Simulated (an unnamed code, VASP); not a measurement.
Two plane-wave programs on AlAu

```
CELL_PARAMETERS angstrom
3.22394 0.00000 0.00000
0.00000 3.22394 0.00000
0.00000 0.00000 3.22394
ATOMIC_POSITIONS crystal
Al 0.00000 0.00000 0.00000
Au 0.50000 0.50000 0.50000
```

Alike in both runs: task electric field gradients; functional PBE; k mesh 13 × 13 × 13; occupations fermi-dirac, width 0.05 eV; no spin polarisation.

|  | VASP | unnamed code |
| --- | --- | --- |
| version | VASP 6.6.1 | unnamed code |
| potentials or method | VASP PAW PBE potentials, release 64 (Al, Au) | PAW with the unnamed code's default frozen-core files, scalar-relativistic |
| plane-wave cutoff (eV) | 520 | 420 |
| valence electrons in the cell | 14 | 22 |

|  | VASP | unnamed code | unnamed code less VASP |
| --- | --- | --- | --- |
| pressure (GPa) | -0.4 | -0.2 | +0.18 |
| Vzz of the field gradient on the site that differs most (V/Å²) | 0.0 | 0.0 | 0.00 |

The functional is the same, so the differences come from potentials, cutoffs and numerics. The two sets of potentials don't hold the same shells in valence. The unnamed code warned: «gradients_without_spin_orbit».

Spin-orbit coupling is left out, which matters for the levels of Au.

Time and hardware:

|  | VASP | unnamed code |
| --- | --- | --- |
| wall time | not given | 18 s |
| run on | 1 core | 1 thread |
| processor | Intel Xeon 6975P-C (Granite Rapids) | Arm Neoverse V2 |
| launch command | `mpirun -np 1 vasp_std > vasp.out` | `dft run input.yaml --threads 1 --pin off --max-ram 2048MiB --backend cpu --events-out ev --progress --plain --runs-dir out` |

Each run was timed once on a shared host, so it is rough. A time includes anything else that the run computed. The unnamed code was a development build.
